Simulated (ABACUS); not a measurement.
The system is PbS (Galena).

```
Pb S
1.0
     0.00000    2.96575    2.96575
     2.96575    0.00000    2.96575
     2.96575    2.96575    0.00000
Pb S
1 1
Direct
  0.00000 0.00000 0.00000
  0.50000 0.50000 0.50000
```

Base run:

- Program: ABACUS 3.10.1
- Functional: MS2
- Potentials or basis: SG15 ONCV 1.2 PBE
- Cutoff: 993 eV
- Density cutoff: 3973 eV
- Basis: plane waves
- k mesh: 5 × 5 × 5
- Occupations: fermi-dirac, width 0.05 eV
- Spin: no spin polarisation

Its results: pressure 36.8 GPa.

Problem. The run is repeated on the same cell with these changes: functional from MS2 to TPSS. What comes out?

Solution. Pressure 1.5 GPa.

Caveats: the potentials were made for another functional, which shifts forces and pressure; the pressure on the cell as given is tens of GPa (some runs).

Not every run made on this cell is shown here.

Wall times with 2 atoms in the input: MS2 band structure, 11 s on 4 MPI ranks of AMD EPYC 9R14 (Zen 4); TPSS band structure, 12 s on 4 MPI ranks of Intel Xeon 6975P-C (Granite Rapids). Each time covers all that its run computed. The hosts were shared, so the times are rough.
